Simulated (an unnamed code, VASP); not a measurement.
**GeSe: VASP beside the unnamed code**

```
CELL_PARAMETERS angstrom
10.79000 0.00000 0.00000
0.00000 3.82000 0.00000
0.00000 0.00000 4.38000
ATOMIC_POSITIONS crystal
Se 0.14800 0.25000 0.50300
Se 0.64800 0.25000 0.99700
Se 0.35200 0.75000 0.00300
Se 0.85200 0.75000 0.49700
Ge 0.87900 0.25000 0.10600
Ge 0.37900 0.25000 0.39400
Ge 0.62100 0.75000 0.60600
Ge 0.12100 0.75000 0.89400
```

Alike in both runs: task single point; functional PBE; k mesh 3 × 7 × 6; occupations gaussian, width 0.013 eV; no spin polarisation.

```csv
,VASP,unnamed code
version,VASP 6.6.1,unnamed code
potentials or method,"VASP PAW PBE potentials, release 64 (Se, Ge_d)",unnamed-code PAW
plane-wave cutoff (eV),520,420
valence electrons in the cell,80,120
```

The unnamed code gave:

| Item | Value |
| --- | --- |
| gap on the k mesh at the Fermi level (eV) | 0.64 |
| least direct gap on the mesh (eV) | 0.74 |
| pressure (GPa) | 3.2 |
| largest component of the traceless stress (GPa) | 0.63 |
| rms of the force components (eV/Å) | 0.131 |

**Question.** Which values does VASP return?

**Answer.** gap on the k mesh at the Fermi level (eV): 0.63; least direct gap on the mesh (eV): 0.73; pressure (GPa): 3.3; largest component of the traceless stress (GPa): 0.64; rms of the force components (eV/Å): 0.139.

Atom by atom the forces differ by 0.011 eV/Å (rms over components). The two sets of potentials don't hold the same shells in valence.

Caveats: an odd mesh through Γ misses points on the zone boundary, where band edges often lie (VASP); odd divisions of the mesh miss points on the zone boundary, where band edges often lie, so the gap on the mesh can be too wide (unnamed code).

Run times:

- unnamed code: 7.3 s of wall time on 4 threads of an Intel Xeon at 2.7 GHz, started by `dft run input.yaml --threads 4 --pin off --max-ram 11264MiB --backend cpu --events-out ev --progress --plain --runs-dir out`.

Each run was timed once on a shared host, so it is rough. A time includes anything else that the run computed. The unnamed code was a development build.
